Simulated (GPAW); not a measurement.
Runs of GPAW 26.7.0 on Pd. Symmetry: Fm-3m, No. 225, cubic system. The conventional cell has a = 3.893 Å, b = 3.893 Å, c = 3.893 Å, α = 90.00°, β = 90.00°, γ = 90.00°. Pd (site symmetry m-3m) has 12 Pd at 2.75 Å as nearest neighbours. 

```csv
task,level,potentials or basis,U,cell,k mesh,smearing,data set,optimizer,fmax,max steps,convergence,gap on the mesh (eV),pressure (GPa),V0 of scaled cells (Å³/atom),relaxed volume (Å³/atom),B0 (GPa)
equation of state,PBE+U,"GPAW PAW data sets (gpaw-data 1.2.1), pw",Pd d U = 3 eV,as given,9 × 9 × 9,fermi-dirac 0.05 eV,-,-,-,-,-,-,-,15.25,-,148
equation of state,PBE,"GPAW PAW data sets (gpaw-data 1.2.1), other valence, pw",-,as given,12 × 12 × 12,fermi-dirac 0.05 eV,Pd 10,-,-,-,-,-,-,15.41,-,(a)
single point,PBE,"GPAW PAW data sets (gpaw-data 1.2.1), pw",-,as given,12 × 12 × 12,gaussian 0.1 eV,-,-,-,-,-,none,6.9,-,-,-
relaxation of cell and atoms,RPBE,"the program's PAW data sets (release 1.2.1) made for this functional, pw",-,relaxed,12 × 12 × 12,fermi-dirac 0.05 eV,-,BFGS,0.01 eV/Å,60,density=1e-05 forces=0.0001,none,0.0,-,15.76,-
single point,PBE,"GPAW PAW data sets (gpaw-data 1.2.1), pw",-,as given,12 × 12 × 12,gaussian 0.016 eV,-,-,-,-,-,none,6.9,-,-,-
relaxation of cell and atoms,PBEsol,"PAW data sets generated in the run's folder for this functional, pw",-,relaxed,12 × 12 × 12,fermi-dirac 0.05 eV,-,BFGS,0.02 eV/Å,60,density=1e-05 forces=0.0001,none,0.0,-,14.56,-
equation of state,LDA,"the program's PAW data sets (release 1.2.1) made for this functional, other valence, pw",-,as given,9 × 9 × 9,fermi-dirac 0.05 eV,Pd 10,-,-,-,-,-,-,14.27,-,(b)
Fermi surface,PBE,"GPAW PAW data sets (gpaw-data 1.2.1), other valence, pw",-,as given,12 × 12 × 12,fermi-dirac 0.05 eV,Pd 10,-,-,-,-,none,6.4,-,-,-
```

Alike in all rows: no spin polarisation; cutoff (eV) 600.

Problem. Estimate the missing entries.

Solution. (a) 167; (b) 227.

Caveats: the real-space grid changes only in steps as the cell moves (some runs); the U is typed as a test and isn't derived for this compound (some runs).

A k mesh can miss the band edges, and the runs leave out spin-orbit coupling on Pd.

A gap of «none» marks a metal or a gap under the smearing width.

Not every run made on this cell is shown here.

Run times: 8 timed runs behind this took 11 to 38 s of wall time each (median 26 s), on one thread of various AMD EPYC, Arm Neoverse and Intel Xeon processors. Among them: PBE single point (2 runs), 11 to 12 s each; LDA equation of state, 19 s; PBE equation of state, 33 s; PBEsol cell relaxation, 34 s; PBE+U equation of state, 37 s; RPBE cell relaxation, 38 s. Each time covers all that its run computed. The hosts were shared with other jobs.
